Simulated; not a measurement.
# From barrier to diffusion: O in Ti

All numbers below come from an electronic-structure code, DFT PBE, scalar-relativistic, plane waves, PAW. Run with 420 eV cutoff, 4×4×4 k-mesh, shifted by half a step, Gaussian smearing of 0.10 eV, no spin polarisation.

Host crystal, relaxed:

```
CELL_PARAMETERS angstrom
4.57954 0.00000 0.00000
-2.28977 3.96599 0.00000
0.00000 0.00000 2.83217
ATOMIC_POSITIONS crystal
Ti 0.00000 0.00000 0.00000
Ti 0.33333 0.66667 0.50000
Ti 0.66667 0.33333 0.50000
```

In a supercell of 18 host sites, interstitial O hops to an equivalent place, moving 1.10 Å. Climbing-image nudged elastic band at fixed cell; the order of the saddle wasn't checked, and the small cell leaves errors of about a tenth of an eV. Both ends share most of their nearest neighbours, so the atom only shifts within one site or cage, and diffusion needs further steps that weren't computed.

```tsv
image	path (Å)	E − E(0) (eV)
0	0.00	0.000
1	0.25	0.058
2	0.50	0.119
3	0.75	0.132
4	1.00	0.119
5	1.25	0.058
6	1.50	0.000
```

Problem. What are the barriers forward and back, and what attempt frequency does the shape suggest?

Solution. Forward 0.13 eV, back 0.13 eV, the ends being level. For a sinusoidal profile E_b sin²(πx/l), with the O atom alone moving, ν = (1/l)√(E_b/2m) = 5.7×10¹² s⁻¹, within an order of magnitude of the customary 10¹³ s⁻¹; a true prefactor needs the vibrations at the minimum and at the saddle.

Problem. With ν = 10¹³ s⁻¹, give the forward jump rate along this one path, the wait 1/k for that jump, the diffusivity D ≈ l²k and the distance √(Dt) covered in an hour at 300, 600 and 1000 K, taking the host as solid throughout.

Solution. k = ν exp(−E_b/k_BT):
| T (K) | k (1/s) | wait (s) | D (cm²/s) | √(Dt) in 1 h (nm) |
| --- | --- | --- | --- | --- |
| 300 | 6.0×10¹⁰ | 1.7×10⁻¹¹ | 7.3×10⁻⁶ | 1.6×10⁶ |
| 600 | 7.7×10¹¹ | 1.3×10⁻¹² | 9.4×10⁻⁵ | 5.8×10⁶ |
| 1000 | 2.2×10¹² | 4.6×10⁻¹³ | 2.6×10⁻⁴ | 9.7×10⁶ |

D = l²k holds for six equivalent jumps in three dimensions (z l²k/6) and is a scale otherwise. Long-range transport needs a connected net of such jumps, and traps slow it. D is that of an interstitial already there. An error of 0.1 eV in the barrier changes k by a factor of 48 at 300 K and 3.2 at 1000 K.

Cost: 1 run of about 34 core-minutes, on Intel Xeon 6975P-C (Granite Rapids) (shared hosts).